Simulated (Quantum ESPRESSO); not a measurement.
The system is RbH.

```
Rb H
1.0
     0.00000    3.01850    3.01850
     3.01850    0.00000    3.01850
     3.01850    3.01850    0.00000
Rb H
1 1
Direct
  0.00000 0.00000 0.00000
  0.50000 0.50000 0.50000
```

Base run:

| Property | Result |
| --- | --- |
| Program | Quantum ESPRESSO 7.5 |
| Functional | PBEsol |
| Potentials or basis | GBRV 1.5 PBEsol |
| Cutoff | 612 eV |
| Density cutoff | 4898 eV |
| k mesh | 8 × 8 × 8 |
| Occupations | fermi-dirac, width 0.05 eV |
| Spin | no spin polarisation |

Its results: band gap on the k mesh 2.73 eV, direct; pressure -0.6 GPa.

Q: The run is repeated on the same cell with these changes: functional from PBEsol to LDA; potentials or basis from GBRV 1.5 PBEsol to GBRV 1.5 LDA. What comes out?

A: Band gap on the k mesh 2.54 eV, direct; pressure -1.5 GPa.

Wall time of the runs with 2 atoms in the input: LDA band structure, 16 s; PBEsol band structure, 17 s. They ran on 2 MPI ranks of Arm Neoverse V2. Each time covers all that its run computed. The hosts were shared with other jobs.
